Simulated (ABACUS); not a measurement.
## Mg2Ge: equation of state with AM05

Mg2Ge:

```
Ge Mg
1.0
     0.00000    3.18900    3.18900
     3.18900    0.00000    3.18900
     3.18900    3.18900    0.00000
Ge Mg
1 2
Direct
  0.00000 0.00000 0.00000
  0.75000 0.75000 0.75000
  0.25000 0.25000 0.25000
```

| Property | Result |
| --- | --- |
| Program | ABACUS 3.10.1 |
| Task | equation of state |
| Functional | AM05 |
| Potentials or basis | PseudoDojo NC SR 0.4.1 PBE standard |
| Cutoff | 1143 eV |
| Density cutoff | 4572 eV |
| Basis | plane waves |
| k mesh | 6 × 6 × 6 |
| Occupations | fermi-dirac, width 0.05 eV |
| Spin | no spin polarisation |

```
Equilibrium volume                      : 21.57 Å³/atom
Bulk modulus                            : 52 GPa
Pressure derivative of the bulk modulus : 4.0 (rough: it moves with the points fitted)
```

Energy against volume, from the lowest point:
| volume (Å³/atom) | energy (meV/atom) |
| --- | --- |
| 20.324 | 11.73 |
| 21.188 | 0.00 |
| 22.053 | 0.60 |
| 22.918 | 11.29 |

All runs of the series together: 49 s on 4 threads of Intel(R) Xeon(R) Platinum 8488C (Sapphire Rapids), with other jobs on the host.

Caveat: the potentials were made for another functional, which shifts forces and pressure.
